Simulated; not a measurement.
# TlCl with a Tl vacancy: Gradients around a point defect

Defect: a Tl vacancy, cell charge -1, 31 atoms; a supercell of TlCl (CsCl type, Pm-3m) built from a COD entry (the entry's cell lengths or inner coordinates differ somewhat from later room-temperature determinations), with all atoms left at the host's positions.

Space group Fm-3m (No. 225); a = 15.3360 Å.

| site | Wyckoff | site symmetry | x | y | z |
| --- | --- | --- | --- | --- | --- |
| Tl1 | 24d | m.mm | 0.0000 | 0.2500 | 0.2500 |
| Tl4 | 8c | -43m | 0.2500 | 0.2500 | 0.2500 |
| Tl7 | 24e | 4m.m | 0.2500 | 0.5000 | 0.5000 |
| Tl11 | 4b | m-3m | 0.5000 | 0.5000 | 0.5000 |
| Cl16 | 32f | .3m | 0.1250 | 0.1250 | 0.1250 |
| Cl20 | 32f | .3m | 0.3750 | 0.3750 | 0.3750 |

One atom of each set is listed; the run and its k-mesh use a cell of 31 atoms with edges of 10.84, 10.84, 10.84 Å.

The vacancy sits at fractional position (0.0000, 0.0000, 0.0000).

All values are calculated (DFT, PBE, plane waves and PAW, scalar-relativistic, 420 eV cutoff, Γ-centred 2×2×2 k-points, Fermi–Dirac smearing 0.01 eV, cell charge -1), not measured.

C_Q = eQV_zz/h, which is 24.18 MHz for Q = 1 b and V_zz = 10²¹ V/m²; η = (V_xx − V_yy)/V_zz.

Moments used: Q(35Cl) = -81.12 mb. A dash for C_Q marks nuclei without such a moment.

**Question.** What gradients do the nuclei at and around the defect feel?

**Answer.** The run is not spin-polarised.

```json
{"site": "Cl16", "atoms alike": "8", "distance (Å)": "3.32", "V_zz (10²¹ V/m²)": "-2.36", "η": "0.00", "C_Q (MHz)": "4.62"}
{"site": "Tl7", "atoms alike": "6", "distance (Å)": "3.83", "V_zz (10²¹ V/m²)": "-0.35", "η": "0.00", "C_Q (MHz)": "–"}
{"site": "Tl1", "atoms alike": "6", "distance (Å)": "5.42", "V_zz (10²¹ V/m²)": "1.50", "η": "0.68", "C_Q (MHz)": "–"}
{"site": "Cl20", "atoms alike": "8", "distance (Å)": "6.36", "V_zz (10²¹ V/m²)": "0.15", "η": "0.00", "C_Q (MHz)": "-0.295"}
{"site": "Tl4", "atoms alike": "2", "distance (Å)": "6.64", "V_zz (10²¹ V/m²)": "0.00", "η": "–", "C_Q (MHz)": "–"}
{"site": "Tl11", "atoms alike": "1", "distance (Å)": "7.67", "V_zz (10²¹ V/m²)": "0.00", "η": "–", "C_Q (MHz)": "–"}
```

In the pure host every site is cubic and has no gradient, so all of these come from the defect and its images.

The defect repeats with the cell of 31 atoms, so it feels its images. Tl1, Cl20, Tl4 and Tl11 lie about as near to a second image as to the first, so V_zz and η there (zeros too) aren't those beside a lone defect. A uniform background compensates the cell's charge. Spin–orbit coupling is left out, which by the program's warning shifts gradients at and beside Tl by some per cent, and by up to a factor of two. The neighbours have not yet relaxed around the defect (largest force 0.35 eV/Å), and relaxing can change the values around it severalfold.

The run took 62 s of wall time (61 s of CPU time) and 1.3 GiB at its peak, on 1 thread of Arm Neoverse V1 (aarch64; 8 cores open to the job, memory cap 3.0 GiB, no GPU), a shared host with a load of 1.7 a core.
